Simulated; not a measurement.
# Ta2C: a Ta atom hops into a vacancy

Aim: the barrier for Ta4 to jump 3.01 Å into the empty Ta site beside it, in a 2×2×2 supercell of Ta2C with one Ta atom removed. The band relaxes its own ends first.

Method: DFT PBE, plane waves, PAW, scalar-relativistic, no spin polarisation.

**1. The starting structure**

The cell holds 23 atoms (C8Ta15): a = 6.169 Å, b = 6.169 Å, c = 9.824 Å, α = 90.00°, β = 90.00°, γ = 120.00°.

The empty site lies at (-1.57, 0.87, 8.59) Å, and Ta4 starts at (0.00, 1.78, 6.19) Å. All atoms were shaken by about 0.02 Å to break the symmetry.

The coordinates stand in the first input below.

**2. The band**

crystal.atoms is the first end and neb.final_atoms the second, which differs in Ta4 alone.

input.yaml

```yaml
crystal:
  lattice:
    - [6.16878402, 1.16e-06, 0.0]
    - [-3.084392, 5.34232367, 0.0]
    - [0.0, 0.0, 9.824292]
  atoms:
    - { symbol: Ta, position: [0.16236644, 0.32594023, 0.12361609] }
    - { symbol: Ta, position: [0.33244094, 0.16179037, 0.37587432] }
    - { symbol: C, position: [-0.00417768, -0.00834117, 0.00260589] }
    - { symbol: Ta, position: [0.16647318, 0.33325715, 0.62963443] }
    - { symbol: Ta, position: [0.33042874, 0.16990665, 0.87226167] }
    - { symbol: C, position: [0.0003605, -0.00076209, 0.50199119] }
    - { symbol: Ta, position: [0.17178831, 0.83979933, 0.1284267] }
    - { symbol: Ta, position: [0.33442483, 0.66609293, 0.37420278] }
    - { symbol: C, position: [-0.00298737, 0.49611925, -0.0027718] }
    - { symbol: Ta, position: [0.17228224, 0.8315524, 0.62720494] }
    - { symbol: Ta, position: [0.33679713, 0.66489818, 0.87220636] }
    - { symbol: C, position: [0.0068039, 0.50030695, 0.49966014] }
    - { symbol: Ta, position: [0.666634, 0.33456814, 0.12681877] }
    - { symbol: Ta, position: [0.83573168, 0.17279529, 0.37801133] }
    - { symbol: C, position: [0.49777604, -0.00404474, 0.00216916] }
    - { symbol: Ta, position: [0.65846121, 0.3214357, 0.62648604] }
    - { symbol: C, position: [0.49623458, -0.00133074, 0.49996264] }
    - { symbol: Ta, position: [0.66941782, 0.84122036, 0.12360894] }
    - { symbol: Ta, position: [0.83973646, 0.67394937, 0.37445491] }
    - { symbol: C, position: [0.49701372, 0.49150653, 0.00041399] }
    - { symbol: Ta, position: [0.66621231, 0.83259579, 0.62554615] }
    - { symbol: Ta, position: [0.83451144, 0.66234701, 0.87126534] }
    - { symbol: C, position: [0.49466164, 0.48960249, 0.49874779] }
kpoints:
  mp_grid: { grid: [3, 3, 2] }
magnetization:
  spin_polarized: false
scf:
  occupations: { method: cold, width: 0.15 }
hamiltonian:
  pseudopotentials: { kind: paw }
  xc: pbe
basis:
  ecutwfc: 420
neb:
  images: 5
  relax_end_points: true
  climbing: true
  f_tol: 0.1
  max_iterations: 40
  order_check: false
  final_atoms:
    - { symbol: Ta, position: [0.16236644, 0.32594023, 0.12361609] }
    - { symbol: Ta, position: [0.33244094, 0.16179037, 0.37587432] }
    - { symbol: C, position: [-0.00417768, -0.00834117, 0.00260589] }
    - { symbol: Ta, position: [-0.17293823, 0.16370109, 0.87473812] }
    - { symbol: Ta, position: [0.33042874, 0.16990665, 0.87226167] }
    - { symbol: C, position: [0.0003605, -0.00076209, 0.50199119] }
    - { symbol: Ta, position: [0.17178831, 0.83979933, 0.1284267] }
    - { symbol: Ta, position: [0.33442483, 0.66609293, 0.37420278] }
    - { symbol: C, position: [-0.00298737, 0.49611925, -0.0027718] }
    - { symbol: Ta, position: [0.17228224, 0.8315524, 0.62720494] }
    - { symbol: Ta, position: [0.33679713, 0.66489818, 0.87220636] }
    - { symbol: C, position: [0.0068039, 0.50030695, 0.49966014] }
    - { symbol: Ta, position: [0.666634, 0.33456814, 0.12681877] }
    - { symbol: Ta, position: [0.83573168, 0.17279529, 0.37801133] }
    - { symbol: C, position: [0.49777604, -0.00404474, 0.00216916] }
    - { symbol: Ta, position: [0.65846121, 0.3214357, 0.62648604] }
    - { symbol: C, position: [0.49623458, -0.00133074, 0.49996264] }
    - { symbol: Ta, position: [0.66941782, 0.84122036, 0.12360894] }
    - { symbol: Ta, position: [0.83973646, 0.67394937, 0.37445491] }
    - { symbol: C, position: [0.49701372, 0.49150653, 0.00041399] }
    - { symbol: Ta, position: [0.66621231, 0.83259579, 0.62554615] }
    - { symbol: Ta, position: [0.83451144, 0.66234701, 0.87126534] }
    - { symbol: C, position: [0.49466164, 0.48960249, 0.49874779] }
```

Launch:

```bash
> dft run input.yaml --threads 4 --pin off --max-ram 8192MiB --backend cpu --events-out ev --progress --plain --runs-dir out
```

Log, shortened:

```text
Warning: neb: disabling space-group detection — the band's intermediate images generally break the endpoint symmetry, so no spatial operation reduces the k-mesh or symmetrises the density, except that a semilocal band can use its path's symmetry ahead of convergence; time reversal is [...]
Warning: RAYON_NUM_THREADS=4 ignored (pool sized by the plan → 4); use --threads N
[...]
Pseudopotentials: kind: paw
Pseudopotential: Ta, paw, valence charge 13, recommended cutoff 420 eV (normal), Ta.paw
Pseudopotential: C, paw, valence charge 4, recommended cutoff 420 eV (normal), C.paw
Functional definition: PBE
[...]
parallel-image band execution: 4 concurrent image workers
NEB image 0
Crystal: 23 atoms, lattice volume = 323.766 Å³
Basis set: ecut = 420 eV, 6363 PW (Γ), exchange–correlation on 90×90×144 points (8 copies of the dense FFT grid, shifted against one another)
Bands: 137, of which v1, the nominal top of the filled ones, is band 114 counted from 1 (113 counted from 0)
Symmetry: 1 space group operations
k-points: 10 of 18 (time reversal used)
[...]
SCF iter   1: F=—  HF=-151000.421131 eV  |F-HF|=—  |Δ(HF+E_count)|=         —  Δρ=9.31e-3  dr2=3.86e-1  ethr=1.77e-3  ⟨swp⟩=6.4  Hψ=5379  notcnv=0
[...]
NSCF: frozen V_eff on 10 k-points
NEB image 6
[...]
NSCF: frozen V_eff on 10 k-points
NEB end point (image 0): max|allowed force component| = 1.506e0 eV/Å (the criterion of neb.relax_end_points is 2.000e-2)
NEB end point (image 6): max|allowed force component| = 1.999e0 eV/Å (the criterion of neb.relax_end_points is 2.000e-2)
NEB image 0, for its relaxation
[...]
NEB image 0, for its relaxation
[...]
NEB image 0, for its relaxation
[...]
SCF iter   1: F=—  HF=-151001.022433 eV  |F-HF|=—  |Δ(HF+E_count)|=         —  Δρ=1.13e-2  dr2=8.14e-1  ethr=3.58e-4  ⟨swp⟩=1.1  Hψ=5276  notcnv=0  defer=113
[...]
```

**3. More of the same log**

Output, continued, shortened:

```text
SCF iter   2: F=—  HF=-151000.923989 eV  |F-HF|=—  |Δ(HF+E_count)|=   9.84e-2  S|Δr|=    0.00e0  Δρ=5.65e-3  dr2=1.59e-1  ethr=3.58e-4  ⟨swp⟩=2.0  Hψ=1439  notcnv=0  defer=113
[...]
NEB image 0, for its relaxation
[...]
NEB image 0
[...]
NSCF: frozen V_eff on 10 k-points
NEB end point (image 0): relaxed in 26 SCF iterations, 0.552914 eV lower, largest move of an atom 0.085 Å; not tested for a saddle point
NEB image 6, for its relaxation
[...]
NEB image 6, for its relaxation
[...]
NEB image 6, for its relaxation
[...]
NEB image 6, for its relaxation
[...]
NEB image 6
[...]
NSCF: frozen V_eff on 10 k-points
NEB end point (image 6): relaxed in 26 SCF iterations, 0.709224 eV lower, largest move of an atom 0.097 Å; not tested for a saddle point
NEB image 1
[...]
NEB image 2
[...]
SCF iter   4: F=—  HF=-150997.550638 eV  |F-HF|=—  |Δ(HF+E_count)|=   2.59e-3  S|Δr|=    0.00e0  Δρ=4.98e-4  dr2=1.69e-3  ethr=8.52e-6  ⟨swp⟩=2.0  Hψ=1655  notcnv=0
```

**4. The log goes on**

Output, continued, shortened:

```text
SCF iter   5: F=—  HF=-150997.550374 eV  |F-HF|=—  |Δ(HF+E_count)|=   2.64e-4  S|Δr|=    0.00e0  Δρ=1.63e-4  dr2=2.70e-4  ethr=7.44e-7  ⟨swp⟩=2.0  Hψ=1749  notcnv=0
[...]
NEB image 3
[...]
NEB image 4
[...]
NEB image 5
[...]
SCF iter  10: F=-150999.511808 eV  HF=-150999.511808 eV  |F-HF|=1.33e-8  |Δ(HF+E_count)|=   2.02e-8  S|Δr|=    0.00e0  Δρ=1.50e-6  dr2=1.96e-8  ethr=4.41e-11  ⟨swp⟩=4.5  Hψ=4301  notcnv=0
[...]
NEB iter   1: max|band force component| = 2.261e0 eV/Å  barrier→ = 3.9539 eV  barrier← = 3.9540 eV  Δτ_max = 0.2000 Å  (67 SCF iters)
[...]
NEB iter   4: max|band force component| = 1.292e-1 eV/Å  barrier→ = 2.8486 eV  barrier← = 2.8487 eV  CI = image 3  Δτ_max = 0.0110 Å  (34 SCF iters)
[...]
NEB iter   5: max|band force component| = 4.226e-2 eV/Å  barrier→ = 2.8429 eV  barrier← = 2.8429 eV  CI = image 3  Δτ_max = 0.0000 Å  (32 SCF iters)
SCF converged after 6 iterations
[...]
    - { symbol: Ta, position: [0.681324457154024, 0.3355312194482722, 0.12768377534726774] }
    - { symbol: Ta, position: [0.8290680284173229, 0.16294993683544307, 0.38136129373593247] }
    - { symbol: C, position: [0.5088768764604179, 0.002855052812060882, 0.007842702395053365] }
    - { symbol: Ta, position: [0.6383740655581633, 0.32871098705785895, 0.6221021005459075] }
    - { symbol: C, position: [0.4829731297909683, -0.01009584822598555, 0.4998198147562373] }
    - { symbol: Ta, position: [0.681324738884727, 0.8426262801004638, 0.1276849026861461] }
    - { symbol: Ta, position: [0.8285956321345673, 0.6627153344754723, 0.36877884402852157] }
    - { symbol: C, position: [0.5164771542112572, 0.5066551084390327, 0.0006133244850829225] }
    - { symbol: Ta, position: [0.6383724996898879, 0.8065011859216172, 0.6221020864969758] }
    - { symbol: Ta, position: [0.8503509307361042, 0.673593135132143, 0.8720492682951233] }
    - { symbol: C, position: [0.490573968661104, 0.4937048782019218, 0.4925890925581383] }
```

It took 12 min on 4 threads of Arm Neoverse V2, shared host; peak memory 2.8 GiB.

**5. Images and barrier**

The 5 inner images lie between the fixed ends 0 and 6. Energy is taken from image 0, and the path length is the program's own coordinate along the band.

| image | path (Å) | energy (eV) | Ta4 x y z (Å) | band force (eV/Å) |
| --- | --- | --- | --- | --- |
| 0 | 0.000 | 0.0000 | -0.02 1.76 6.18 | - |
| 1 | 0.551 | 0.7036 | -0.28 1.61 6.45 | 0.036 |
| 2 | 1.103 | 2.3201 | -0.57 1.44 6.87 | 0.042 |
| 3* | 1.655 | 2.8429 | -0.77 1.33 7.37 | 0.041 |
| 4 | 2.208 | 2.3195 | -0.97 1.21 7.87 | 0.042 |
| 5 | 2.760 | 0.7014 | -1.26 1.04 8.29 | 0.036 |
| 6 | 3.312 | -0.0001 | -1.51 0.90 8.56 | - |

The star marks the climbing image.

image, energy (eV) and a bar:
```
        0      0.000 
        1      0.704 #######
        2      2.320 ########################
        3      2.843 ##############################
        4      2.320 ########################
        5      0.701 #######
        6      0.000
```

The top of the band by iteration:

```csv
iteration,highest image above image 0 (eV),largest band force (eV/Å)
1,3.9539,2.261
2,3.1194,0.933
3,2.8729,0.277
4,2.8486,0.129
5,2.8429,0.042
```

Positions of all images (Å):

```xyz
23
Lattice="6.169 0.000 0.000 -3.084 5.342 0.000 0.000 0.000 9.824" Properties=species:S:1:pos:R:3 pbc="T T T" image=0 dE=0.0000
Ta   -0.022    1.757    1.201
Ta    1.546    0.888    3.658
C     0.043   -0.031    0.018
Ta   -0.022    1.757    6.185
Ta    1.547    0.851    8.579
C     0.007   -0.011    4.908
Ta   -1.538    4.443    1.320
Ta    0.010    3.549    3.658
C    -1.538    2.708    0.018
Ta   -1.538    4.443    6.194
Ta   -0.023    3.568    8.578
C    -1.538    2.666    4.909
Ta    3.114    1.757    1.201
Ta    4.630    0.881    3.641
C     3.049   -0.031    0.019
Ta    3.115    1.756    6.185
C     3.086   -0.011    4.908
Ta    1.546    4.474    1.201
Ta    3.083    3.549    3.658
C     1.546    2.663   -0.031
Ta    1.547    4.473    6.185
Ta    3.115    3.570    8.578
C     1.547    2.662    4.951
23
Lattice="6.169 0.000 0.000 -3.084 5.342 0.000 0.000 0.000 9.824" Properties=species:S:1:pos:R:3 pbc="T T T" image=1 dE=0.7036
Ta    0.028    1.786    1.190
Ta    1.487    0.871    3.665
C     0.090    0.010   -0.002
Ta   -0.276    1.610    6.451
Ta    1.646    0.888    8.609
C    -0.058   -0.028    4.965
Ta   -1.497    4.467    1.314
Ta   -0.035    3.507    3.665
C    -1.479    2.727   -0.002
Ta   -1.598    4.408    6.189
Ta    0.059    3.636    8.609
C    -1.585    2.618    4.965
Ta    3.175    1.794    1.222
Ta    4.601    0.864    3.689
C     3.116    0.007    0.046
Ta    2.969    1.730    6.152
C     3.023   -0.047    4.898
Ta    1.608    4.507    1.222
Ta    3.067    3.540    3.660
C     1.613    2.701   -0.012
Ta    1.450    4.361    6.152
Ta    3.172    3.601    8.564
C     1.476    2.621    4.910
23
Lattice="6.169 0.000 0.000 -3.084 5.342 0.000 0.000 0.000 9.824" Properties=species:S:1:pos:R:3 pbc="T T T" image=2 dE=2.3201
Ta    0.021    1.782    1.174
Ta    1.479    0.871    3.666
C     0.084    0.021   -0.026
Ta   -0.570    1.441    6.870
Ta    1.686    0.895    8.626
C    -0.064   -0.016    5.001
Ta   -1.507    4.461    1.306
Ta   -0.039    3.500    3.666
C    -1.472    2.717   -0.026
Ta   -1.611    4.401    6.175
Ta    0.086    3.667    8.626
C    -1.579    2.607    5.001
Ta    3.178    1.798    1.238
Ta    4.611    0.870    3.724
C     3.122    0.010    0.063
Ta    2.919    1.746    6.121
C     3.013   -0.053    4.904
Ta    1.614    4.507    1.238
Ta    3.078    3.546    3.648
C     1.620    2.705    0.000
Ta    1.439    4.309    6.121
Ta    3.174    3.602    8.559
C     1.508    2.640    4.850
23
Lattice="6.169 0.000 0.000 -3.084 5.342 0.000 0.000 0.000 9.824" Properties=species:S:1:pos:R:3 pbc="T T T" image=3 dE=2.8429
Ta    0.022    1.782    1.170
Ta    1.466    0.860    3.662
C     0.054    0.042   -0.074
Ta   -0.767    1.326    7.370
Ta    1.710    0.897    8.629
C    -0.066   -0.027    4.990
Ta   -1.518    4.455    1.293
Ta   -0.055    3.494    3.662
C    -1.469    2.680   -0.074
Ta   -1.619    4.397    6.173
Ta    0.099    3.687    8.629
C    -1.589    2.610    4.990
Ta    3.168    1.793    1.254
Ta    4.612    0.871    3.747
C     3.130    0.015    0.077
Ta    2.924    1.756    6.112
C     3.010   -0.054    4.910
Ta    1.604    4.502    1.254
Ta    3.067    3.540    3.623
C     1.623    2.707    0.006
Ta    1.450    4.309    6.112
Ta    3.168    3.599    8.567
C     1.503    2.638    4.839
23
Lattice="6.169 0.000 0.000 -3.084 5.342 0.000 0.000 0.000 9.824" Properties=species:S:1:pos:R:3 pbc="T T T" image=4 dE=2.3195
Ta    0.023    1.783    1.192
Ta    1.456    0.855    3.678
C     0.044    0.046   -0.085
Ta   -0.965    1.212    7.871
Ta    1.715    0.907    8.620
C    -0.063   -0.064    4.943
Ta   -1.528    4.449    1.269
Ta   -0.064    3.488    3.678
C    -1.471    2.669   -0.084
Ta   -1.625    4.393    6.181
Ta    0.110    3.686    8.620
C    -1.619    2.631    4.943
Ta    3.155    1.782    1.250
Ta    4.612    0.871    3.743
C     3.126    0.013    0.066
Ta    2.948    1.757    6.115
C     3.014   -0.052    4.917
Ta    1.588    4.495    1.250
Ta    3.057    3.534    3.611
C     1.621    2.705    0.013
Ta    1.463    4.328    6.115
Ta    3.161    3.594    8.566
C     1.512    2.642    4.854
23
Lattice="6.169 0.000 0.000 -3.084 5.342 0.000 0.000 0.000 9.824" Properties=species:S:1:pos:R:3 pbc="T T T" image=5 dE=0.7014
Ta    0.033    1.789    1.228
Ta    1.459    0.859    3.694
C     0.050    0.035   -0.048
Ta   -1.260    1.042    8.290
Ta    1.664    0.923    8.588
C    -0.056   -0.075    4.919
Ta   -1.517    4.455    1.256
Ta   -0.059    3.488    3.694
C    -1.477    2.681   -0.048
Ta   -1.622    4.394    6.177
Ta    0.099    3.634    8.588
C    -1.625    2.643    4.919
Ta    3.147    1.782    1.251
Ta    4.606    0.867    3.727
C     3.158    0.031    0.006
Ta    2.988    1.765    6.131
C     3.021   -0.048    4.929
Ta    1.584    4.488    1.251
Ta    3.046    3.528    3.602
C     1.611    2.700    0.019
Ta    1.490    4.359    6.131
Ta    3.148    3.587    8.552
C     1.518    2.646    4.870
23
Lattice="6.169 0.000 0.000 -3.084 5.342 0.000 0.000 0.000 9.824" Properties=species:S:1:pos:R:3 pbc="T T T" image=6 dE=-0.0001
Ta    0.003    1.771    1.277
Ta    1.519    0.897    3.716
C     0.003   -0.014    0.008
Ta   -1.513    0.896    8.555
Ta    1.518    0.896    8.555
C     0.003   -0.054    4.898
Ta   -1.534    4.445    1.258
Ta    0.003    3.522    3.716
C    -1.543    2.663    0.007
Ta   -1.565    4.428    6.163
Ta    0.003    3.521    8.555
C    -1.577    2.684    4.899
Ta    3.087    1.765    1.258
Ta    4.656    0.896    3.716
C     3.087   -0.010   -0.035
Ta    3.087    1.802    6.164
C     3.088   -0.009    4.947
Ta    1.539    4.445    1.258
Ta    3.087    3.552    3.596
C     1.549    2.663    0.007
Ta    1.572    4.428    6.163
Ta    3.087    3.552    8.547
C     1.584    2.684    4.899
```

**6. Results**

```
                    quantity                                                                   value
      relaxation of the ends  0.553 eV lower, moves up to 0.09 Å; 0.709 eV lower, moves up to 0.10 Å
            barrier forwards                                                                 2.84 eV
           barrier backwards                                                                 2.84 eV
second end relative to first                                                                0.000 eV
               highest image                                                   3 of 0 to 6, climbing
             band iterations                                                                       5
```

What this shows: The top lies 2.84 eV above the first end, or 110 kT at room temperature, which at an assumed attempt frequency of 10^13 s⁻¹ means a rate near 10^-35 s⁻¹. The ends differ by 1 meV at most. The input switches the test of curvatures off, so the top was not shown to be a first-order saddle. The top still moved by 6 meV in the last iteration, which bounds the digits to trust. The cell of 23 atoms is small, so the barrier is not converged with size.
